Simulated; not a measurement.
This script for a comparison of functionals at one structure of HgTe, space group Cmcm with the program, Python API holds a mistake.

`xc_hgte.py`:
```python
"""Functional comparison for HgTe (totals differ with the potentials too)."""

import csv
import warnings

import dft as az

warnings.simplefilter("ignore", az.DeckWarning)

cell = (
    az.Lattice.from_parameters(5.98504, 6.93386, 5.79816, alpha=90, beta=90, gamma=90)
    .space_group(63, hermann_mauguin="Cmcm")
    .atom("Hg", (0.5, 0.15695, 0.75))
    .atom("Te", (0.5, 0.71519, 0.75))
    .primitive()
)

job = (
    cell.calculation()
    .kpoints(mesh=(6, 6, 4), center="gamma")  # the mesh must be finer for metals
    .occupations(az.OccupationsMethod.FIXED)  # whole-number filling, right only where there is a gap
    .forces()  # minus the gradient of the free energy
    .stress()
)

rows = []
for value in ["pbesol", "lda", "blyp"]:
    report = job.functional(value).run(threads=1, pin="off").report
    rows.append((value, report["free_energy_ev"] / len(report["lattice"]["sites"]), report["n_iterations"], sum(report["stress_gpa"][i][i] for i in range(3)) / 3, max(abs(f) for row in report["forces_ev_ang"] for f in row), report["n_kpoints"]))

with open("xc.csv", "w", newline="") as handle:
    writer = csv.writer(handle)
    writer.writerow(["functional", "F/atom (eV)", "iterations", "P (GPa)", "max component (eV/A)", "k-points"])
    writer.writerows([round(v, 5) if isinstance(v, float) else v for v in row] for row in rows)
print(open("xc.csv").read())
```

```console
$ python xc_hgte.py
RunWarning: iter 1: σ=0 fill of 36 bands saw a band overlap (occupied 10.4506 eV > unoccupied 8.3637 eV) — on an unconverged iterate often a transient of an unconverged empty band; one that stands at the close is told there (band_overlap_at_count); if the run [...]
RunWarning: the bands overlap at the fill by count (36 filled at each k-point of a channel): the highest filled level, 10.449860 eV at k-index 17, stands 2.0786 eV over the lowest empty one, 8.371264 eV at k-index 36, so that a fill of the lowest levels lies [...]
functional,F/atom (eV),iterations,P (GPa),max component (eV/A),k-points
pbesol,-10284.70659,6,-2.66306,0.15486,39
lda,-10174.72912,6,-4.22886,0.22869,39
blyp,-10418.91624,7,4.52141,0.05654,39
```
(Warnings from the package without file and line, shortened, repeats left out.)

The script ran to its end, but the result can't be trusted. Why?

The fault: fixed occupations, though the bands overlap at this level of theory. The change:

```diff
--- before
+++ after
@@ -20,3 +20,3 @@
     .kpoints(mesh=(6, 6, 4), center="gamma")  # the mesh must be finer for metals
-    .occupations(az.OccupationsMethod.FIXED)  # whole-number filling, right only where there is a gap
+    .occupations("fermi_dirac", width=0.05)  # fractional filling near the Fermi level
     .forces()  # minus the gradient of the free energy
```

After the fix:

```console
$ python xc_hgte.py
functional,F/atom (eV),iterations,P (GPa),max component (eV/A),k-points
pbesol,-10284.77164,6,-3.34916,0.16636,39
lda,-10174.7959,6,-4.91894,0.23943,39
blyp,-10418.98035,6,3.85517,0.06566,39
```

Reading the output:
- BLYP can be off by several per cent in the lattices of metals, and by several GPa in the pressure at a fixed cell.
- For a metal this k-point mesh is coarse: on a finer one energies can move by several to tens of meV an atom and pressures by half a GPa or more, differences at one mesh by less.
- Pressure is positive in compression.
- Spin-orbit coupling, which matters for elements this heavy, is left out.
- This cell is a computed structure, which may not be the phase found in nature.
- Total energies of different functionals can't be compared; pressures, moments and gaps at this one structure can.
- Timing: 26 s on 1 thread of Arm Neoverse V2 (shared host), peak memory 0.51 GiB.
